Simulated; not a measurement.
The system is ThSi2.

```xyz
6
Lattice="-2.0630 2.0630 7.1730 2.0630 -2.0630 7.1730 2.0630 2.0630 -7.1730" Properties=species:S:1:pos:R:3 pbc="T T T"
Th    0.0000    2.0630    3.5865
Th    0.0000    0.0000    0.0000
Si    0.0000    0.0000    8.3709
Si    2.0630    0.0000    4.7844
Si    2.0630    0.0000    2.3886
Si    0.0000    0.0000    5.9751
```

Base run:

| Item | Value |
| --- | --- |
| Program | unnamed code |
| Functional | LDA |
| Potentials or basis | built-in PAW |
| Cutoff | 420 eV |
| Density cutoff | 1680 eV |
| k mesh | 7 × 7 × 7 |
| Occupations | fermi-dirac, width 0.05 eV |
| Spin | no spin polarisation |
| Hubbard terms | Th f U = 5 eV |

Its results: band gap on the k mesh none (metal or under the smearing width); pressure -0.5 GPa; largest force 0.018 eV/Å.

**Question.** The run is repeated on the same cell with these changes: hubbard terms from Th f U = 5 eV to Th f U = 4 eV. What comes out?

**Answer.** Band gap on the k mesh none (metal or under the smearing width); pressure -1.2 GPa; largest force 0.017 eV/Å.

Caveats: the magnetic or orbital state may not be the lowest; spin-orbit coupling is left out, which moves the levels of the heavy elements; U without spin polarisation on a metal has little footing; the PAW data sets come from PBE, with cores solved anew for the run's functional, which leaves a small shift of forces and pressure; the U is typed as a test and isn't derived for this compound.

Not every run made on this cell is shown here.

Run times: of two timed runs behind this (LDA+U single point; inputs of 6 atoms), the shorter took 6 s of wall time and the longer 6.6 s, on 2 threads of Arm Neoverse V2. Launch command: `dft run input.yaml --threads 2 --pin off --max-ram 5632MiB --backend cpu --events-out ev --progress --plain --runs-dir out`. The hosts were shared, so the times are rough. The program was a development build.
